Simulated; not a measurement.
# Al2Pt under changes of volume

One of the cells (17.202 Å³/atom); the others are scaled copies at fixed shape and fractional positions:

```xyz
3
Lattice="0.0000 2.9550 2.9550 2.9550 0.0000 2.9550 2.9550 2.9550 0.0000" Properties=species:S:1:pos:R:3 pbc="T T T"
Pt    0.0000    0.0000    0.0000
Al    4.4325    4.4325    4.4325
Al    1.4775    1.4775    1.4775
```

| Quantity | Value |
| --- | --- |
| Program | unnamed code |
| Functional | r2SCAN |
| Potentials or basis | all-electron LAPW, scalar-relativistic |
| Cutoff | 236 eV (chosen from the basis error) |
| Basis error allowed | 0.002 eV/atom |
| k mesh | 8 × 8 × 8 |
| Occupations | fermi-dirac, width 0.05 eV |
| Spin | no spin polarisation |

```csv
volume (Å³/atom),energy over the lowest point (meV/atom),pressure (GPa)
16.170,?,?
16.514,11.53,5.9
16.858,2.42,2.7
17.202,0.00,-0.3
17.546,3.58,-2.9
17.890,12.56,-5.3
18.234,26.39,-7.5
```

Q: What does the run at 16.170 Å³/atom give?

A: Energy over the lowest point 28.16 meV/atom; pressure 9.6 GPa.

Worked out: A Birch-Murnaghan fit of order 3 (a polynomial in V^(-2/3)) to the other rows has its minimum at 17.16 Å³/atom with B0 = V·E''(V) = 141 GPa and B' = 4.3. It gives 28.08 meV/atom at 16.170 Å³/atom, against the run's 28.16, and -dE/dV = 9.6 GPa, against 9.6.

Energies are extrapolated to zero smearing.

Timing: 7 timed runs behind this (r2SCAN single point; inputs of 3 atoms) took 8.9 to 10 s of wall time each (median 9.1 s), on 2 threads of Arm Neoverse V1. Launch command: `dft run input.yaml --threads 2 --pin off --max-ram 6144MiB --backend cpu --events-out ev --progress --plain --runs-dir out`. The hosts were shared, so the times are rough. The program was a development build.
